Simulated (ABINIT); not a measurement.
Crystal: Bi2Te2Se.

```
Bi Te Se
1.0
     2.16097    1.24764   10.58557
    -2.16097    1.24764   10.58557
     0.00000   -2.49527   10.58557
Bi Te Se
2 2 1
Direct
  0.39172 0.39172 0.39172
  0.60828 0.60828 0.60828
  0.78040 0.78040 0.78040
  0.21960 0.21960 0.21960
  0.00000 0.00000 0.00000
```

The cell is a database's computed one.

Program: ABINIT 10.8.3 (patched build). Alike in all runs: task single point; no spin polarisation; cell as given; cutoff (eV) 408; smearing fermi-dirac 0.05 eV. Hardware: 1 thread of Arm Neoverse V2 (shared host).

Order these runs on this cell by their wall time, lowest first.
A. level PBEsol; potentials or basis JTH PAW PBE v2.0; k mesh 4 × 4 × 4; mesh quality coarse
B. level LDA; potentials or basis JTH PAW LDA v2.0; k mesh 3 × 3 × 3; mesh quality coarse
C. level LDA; potentials or basis JTH PAW LDA v2.0; k mesh 6 × 6 × 6; mesh quality not flagged

B (84 s), A (220 s), C (460 s).

Caveats: some runs use coarse meshes.

Runs at the PBE level aren't shown here.
